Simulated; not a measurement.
Space group Pm-3m (No. 221). a = 3.141 Å, b = 3.141 Å, c = 3.141 Å, α = 90.00°, β = 90.00°, γ = 90.00°
```csv
atom,site,symmetry,x,y,z
Mg,1a,m-3m,0.0000,0.0000,0.0000
Pd,1b,m-3m,0.5000,0.5000,0.5000
```

Equation of state of this MgPd structure (not necessarily the ground state), with shape and atoms relaxed at each volume where symmetry leaves them free. It has no gap at any of these volumes. Level of theory: DFT PBEsol, scalar-relativistic, plane waves, PAW.

Settings: cutoff 420 eV, Γ-centred mesh 14×14×14 on the computed 2-atom cell, Gaussian smearing of 0.10 eV; no spin polarisation.

| V (Å³/atom) | E − E(largest V) (meV/atom) | P (GPa) |
| --- | --- | --- |
| 13.640 | 49.56 | 18.04 |
| 14.105 | 5.82 | 12.30 |
| 14.570 | -22.60 | 7.48 |
| 15.035 | -38.14 | 3.42 |
| 15.500 | -42.81 | -0.01 |
| 15.965 | -38.33 | -2.90 |
| 16.430 | -26.15 | -5.34 |
| 17.050 | 0.00 | -8.00 |

Problem. Fit a third-order Birch–Murnaghan equation to E(V).

Solution. V0 = 15.49 Å³/atom, B0 = 105 GPa, B0' = 4.7.

Wall times with 2 atoms in the input, where recorded: PBEsol single point (7 runs), 3 to 3.4 s each; PBEsol cell relaxation, 15 s. They ran on one thread of Arm Neoverse V1. This isn't a like-for-like benchmark. The hosts were shared, and the program was a development build.
